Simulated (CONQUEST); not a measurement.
Crystal: CsSnBr3.

```xyz
5
Lattice="5.8390 0.0000 0.0000 0.0000 5.8390 0.0000 0.0000 0.0000 5.8390" Properties=species:S:1:pos:R:3 pbc="T T T"
Cs    0.0000    0.0000    0.0000
Sn    2.9195    2.9195    2.9195
Br    2.9195    2.9195    0.0000
Br    0.0000    2.9195    2.9195
Br    2.9195    0.0000    2.9195
```

The cell is a database's computed one.

- Program: CONQUEST 1.3
- Task: single point
- Functional: PBE
- Potentials or basis: PseudoDojo NC PBE, DZ, grid cutoff 120 Ha
- k mesh: 5 × 5 × 5
- Occupations: fermi-dirac, width 0.05 eV
- Spin: no spin polarisation

On this cell: pressure 1.4 GPa; largest force zero by symmetry; band gap on the k mesh 2.03 eV, direct.

The same run follows on a disturbed copy (atoms moved at random, drawn with an rms of 0.05 Å):

```
Cs Sn Br
1.0
     5.83901    0.00000    0.00000
     0.00000    5.83901    0.00000
     0.00000    0.00000    5.83901
Cs Sn Br
1 1 3
Cartesian
  5.8202 5.8281 0.0329
  2.8986 2.8643 2.9900
  2.9498 2.9590 5.8304
  5.8371 2.9329 2.9307
  2.9648 0.0236 2.9812
```

Task: What does the disturbed cell give?

Result: The energy moves by +3.7 meV/atom; pressure 1.5 GPa; largest force 0.326 eV/Å; band gap on the k mesh 2.00 eV, direct.

Forces in eV/Å, atoms in the order of the input:
```
Cs  -0.002 -0.016  0.012
Sn   0.051  0.228 -0.228
Br  -0.006  0.004  0.249
Br  -0.038  0.008 -0.007
Br  -0.004 -0.223 -0.011
```

Stress tensor (GPa, compression positive):
```
1.40 0.01 0.00
0.01 1.48 0.00
0.00 0.00 1.49
```

Caveats: the atomic basis is small; spin-orbit coupling is left out, which moves the levels of the heavy elements; an odd mesh through Γ misses points on the zone boundary, where band edges often lie; the basis of atomic orbitals isn't converged, which shifts pressures, moduli and gaps.

Timing: of two timed runs behind this (PBE single point), the shorter took 33 s of wall time and the longer 34 s, on one thread of Intel Xeon Platinum 8488C (Sapphire Rapids). Launch command: `OMP_NUM_THREADS=1 Conquest`. The hosts were shared with other jobs.
